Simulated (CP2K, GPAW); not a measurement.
Given: the input of a run of GPAW 26.7.0 (ASE script) on SiB6. 

run.py

```python
from ase.dft.bandgap import bandgap
from ase.io import read, write
from ase.units import Bohr, GPa
from gpaw import GPAW, PW
from gpaw.elf import elf_from_dft_calculation

atoms = read('SiB6.xyz')

calc = GPAW(mode=PW(800),
            xc='PBE',
            kpts={'size': (7, 7, 7), 'gamma': True},
            occupations={'name': 'methfessel-paxton', 'order': 0, 'width': 0.02},
            nbands=25,
            convergence={'density': 1e-05, 'energy': 1e-05},
            maxiter=150,
            txt='gpaw.txt')
atoms.calc = calc
energy = atoms.get_potential_energy()
forces = atoms.get_forces()
stress = atoms.get_stress()
calc.write('gs.gpw')
write('result.traj', atoms)
print(f'Energy: {energy:.6f} eV')
print('Forces (eV/A):')
print(forces.round(4))
print('Stress (GPa):', (stress / GPa).round(3))
print('Fermi level:', round(calc.get_fermi_level(), 4), 'eV')
print(f'Gap: {bandgap(calc)[0]:.4f} eV, direct: {bandgap(calc, direct=True)[0]:.4f} eV')

# fields on the real-space grid
write('density.cube', atoms, data=calc.get_pseudo_density() * Bohr**3)
write('potential.cube', atoms, data=calc.get_electrostatic_potential())
write('elf.cube', atoms, data=elf_from_dft_calculation(calc).data)
```

File SiB6.xyz:

```xyz
7
Lattice="4.1300000000 0.0000000000 0.0000000000 0.0000000000 4.1300000000 0.0000000000 0.0000000000 0.0000000000 4.1300000000" Properties=species:S:1:pos:R:3 pbc="T T T"
Si     0.0000000000      0.0000000000      0.0000000000
B      2.0650000000      2.0650000000      3.2627000000
B      2.0650000000      2.0650000000      0.8673000000
B      3.2627000000      2.0650000000      2.0650000000
B      0.8673000000      2.0650000000      2.0650000000
B      2.0650000000      3.2627000000      2.0650000000
B      2.0650000000      0.8673000000      2.0650000000
```

Potentials or basis: GPAW PAW data sets (gpaw-data 1.2.1), pw.

Command:

```bash
$ OMP_NUM_THREADS=1 python run.py
```

Translate it to CP2K 2026.2. Potentials or basis there: POTENTIAL_UZH Si GTH-PBE-q4, B GTH-PBE-q3; TZVP-MOLOPT-PBE-GTH basis.

As run (cutoffs and basis follow the program's own potentials, and thresholds, step limits or extra output files can differ):

The input sib6_scf.inp:

```
&GLOBAL
  PROJECT sib6_scf
  RUN_TYPE ENERGY_FORCE
  PRINT_LEVEL LOW
&END GLOBAL
&FORCE_EVAL
  METHOD QS
  STRESS_TENSOR ANALYTICAL
  &DFT
    BASIS_SET_FILE_NAME BASIS_MOLOPT_UZH
    POTENTIAL_FILE_NAME POTENTIAL_UZH
    &MGRID
      CUTOFF 450
      REL_CUTOFF 60
      NGRIDS 5
    &END MGRID
    &QS
      METHOD GPW
      EPS_DEFAULT 1.0E-10
    &END QS
    &KPOINTS
      SCHEME MONKHORST-PACK 7 7 7
      GAMMA_CENTERED T
      SYMMETRY T
      SYMMETRY_BACKEND SPGLIB
    &END KPOINTS
    &SCF
      SCF_GUESS ATOMIC
      EPS_SCF 1.0E-6
      MAX_SCF 100
      ADDED_MOS 20
      CHOLESKY OFF
      EPS_EIGVAL 1.0E-7
      &DIAGONALIZATION ON
        ALGORITHM STANDARD
      &END DIAGONALIZATION
      &MIXING ON
        METHOD BROYDEN_MIXING
        ALPHA 0.4
        BETA 1.5
        NBUFFER 8
      &END MIXING
      &SMEAR ON
        METHOD GAUSSIAN
        SIGMA [eV] 0.02
      &END SMEAR
    &END SCF
    &XC
      &XC_FUNCTIONAL PBE
      &END XC_FUNCTIONAL
    &END XC
    &PRINT
      &KPOINTS ON
      &END KPOINTS
      &MULLIKEN ON
      &END MULLIKEN
      &MO ON
        ENERGIES T
        OCCUPATION_NUMBERS T
        &EACH
          QS_SCF 0
        &END EACH
        ADD_LAST NUMERIC
      &END MO
      &E_DENSITY_CUBE ON
        STRIDE 1
      &END E_DENSITY_CUBE
      &V_HARTREE_CUBE ON
        STRIDE 1
      &END V_HARTREE_CUBE
      &ELF_CUBE ON
        STRIDE 1
      &END ELF_CUBE
    &END PRINT
  &END DFT
  &SUBSYS
    &CELL
      ABC 4.1300000000 4.1300000000 4.1300000000
      ALPHA_BETA_GAMMA 90.0000000000 90.0000000000 90.0000000000
      PERIODIC XYZ
    &END CELL
    &COORD
      Si  0.0000000000 0.0000000000 0.0000000000
      B   2.0650000000 2.0650000000 3.2627000000
      B   2.0650000000 2.0650000000 0.8673000000
      B   3.2627000000 2.0650000000 2.0650000000
      B   0.8673000000 2.0650000000 2.0650000000
      B   2.0650000000 3.2627000000 2.0650000000
      B   2.0650000000 0.8673000000 2.0650000000
    &END COORD
    &KIND Si
      BASIS_SET TZVP-MOLOPT-PBE-GTH-q4
      POTENTIAL GTH-PBE-q4
    &END KIND
    &KIND B
      BASIS_SET TZVP-MOLOPT-PBE-GTH-q3
      POTENTIAL GTH-PBE-q3
    &END KIND
    &PRINT
      &ATOMIC_COORDINATES ON
      &END ATOMIC_COORDINATES
      &CELL ON
      &END CELL
    &END PRINT
  &END SUBSYS
  &PRINT
    &FORCES ON
    &END FORCES
    &STRESS_TENSOR ON
    &END STRESS_TENSOR
  &END PRINT
&END FORCE_EVAL
```

Potentials or basis: POTENTIAL_UZH Si GTH-PBE-q4, B GTH-PBE-q3; TZVP-MOLOPT-PBE-GTH basis.

The run is started by

```sh
$ OMP_NUM_THREADS=1 cp2k.psmp -i sib6_scf.inp -o sib6_scf.out
```

Both were run:

|  | GPAW | CP2K |
| --- | --- | --- |
| Pressure | 3.8 GPa | 3.1 GPa |
| Largest force | 2.677 eV/Å | 2.639 eV/Å |

Pressure is positive in compression.

Wall times with 7 atoms in the input: PBE single point in GPAW, 37 s, on one thread of Arm Neoverse V1. Time covers all that its run computed. The hosts were shared with other jobs.
